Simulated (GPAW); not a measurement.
HfTe2, 3 atoms in the cell. The structure is trigonal, space group P-3m1 (No. 164). Conventional cell: a = 3.992 Å, b = 3.992 Å, c = 7.032 Å, α = 90.00°, β = 90.00°, γ = 120.00°. Hf (site symmetry -3m) has 6 Te at 2.89 Å as nearest neighbours. Te (site symmetry 3m) is surrounded by 3 Hf at 2.89 Å. The cell is a database's computed one.

| Quantity | Value |
| --- | --- |
| Program | GPAW 26.7.0 |
| Task | band structure |
| Functional | PBE |
| Potentials or basis | GPAW PAW data sets (gpaw-data 1.2.1) |
| Cutoff | 600 eV |
| Basis | pw |
| k mesh | 8 × 8 × 4 |
| Occupations | fermi-dirac, width 0.05 eV |
| Spin | no spin polarisation |
| Maxiter | 150 |
| Band path | GMKGALHA,LM,KH |
| Band points | 80 |

Potentials or basis: GPAW PAW data sets (gpaw-data 1.2.1), pw.

Run with:

```console
$ OMP_NUM_THREADS=1 python run.py
```

Hardware: 1 thread of Arm Neoverse N1 (shared host).

Q: How long does it take, and how much memory?

A: Run time: 3.8 min on 1 thread of Arm Neoverse N1 (shared host), peak memory 0.48 GiB. Counts: scf iterations 15, plane waves 3258, bands 24, k points 35.
